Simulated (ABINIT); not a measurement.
A run of ABINIT 10.8.3 (patched build):

run.abi

```
# Pseudopotentials
pp_dirpath "./"
pseudos "Ni.upf, Si.upf"

# Structure
acell 3.8226192591 3.8226192591 3.8226192591 Angstrom
rprim
     0.0000000000     0.7071067812     0.7071067812
     0.7071067812     0.0000000000     0.7071067812
     0.7071067812     0.7071067812     0.0000000000
ntypat 2
znucl 28 14
natom 3
typat 1 2 2
xred
     0.0000000000     0.0000000000     0.0000000000
     0.7500000000     0.7500000000     0.7500000000
     0.2500000000     0.2500000000     0.2500000000

# Plane-wave basis
ecut 1251.723767 eV

# k points
kptopt 1
ngkpt 7 7 7
nshiftk 1
shiftk 0.0 0.0 0.0

# Exchange and correlation
ixc 11

# Bands and occupations
nband 18
occopt 3
tsmear 0.05 eV

# Spin
nsppol 2
spinat
     0.0000000000     0.0000000000     1.0000000000
     0.0000000000     0.0000000000     0.0000000000
     0.0000000000     0.0000000000     0.0000000000

# SCF cycle
nstep 100
tolvrs 1.0e-10

# Output
iomode 3
prtwf 0
prteig 0
prtebands 0
enunit 2
prtden 1
prtvha 1
prtvclmb 1
prtpot 1
```

Potentials or basis: PseudoDojo NC SR PBE v0.4.1 standard.

The run is started by

```sh
$ mpirun --bind-to none -np 4 abinit run.abi > log 2>&1
```

Hardware: 4 MPI ranks on Intel(R) Xeon(R) Platinum 8488C (Sapphire Rapids), with other jobs on the host.

Problem. How long does it take, and how much memory?

Solution. It took 67 s on 4 MPI ranks on Intel(R) Xeon(R) Platinum 8488C (Sapphire Rapids), with other jobs on the host, peak memory 0.48 GiB a rank. Counts: scf iterations 17, mpi ranks 4, k points 20, bands 18, plane waves 3999.
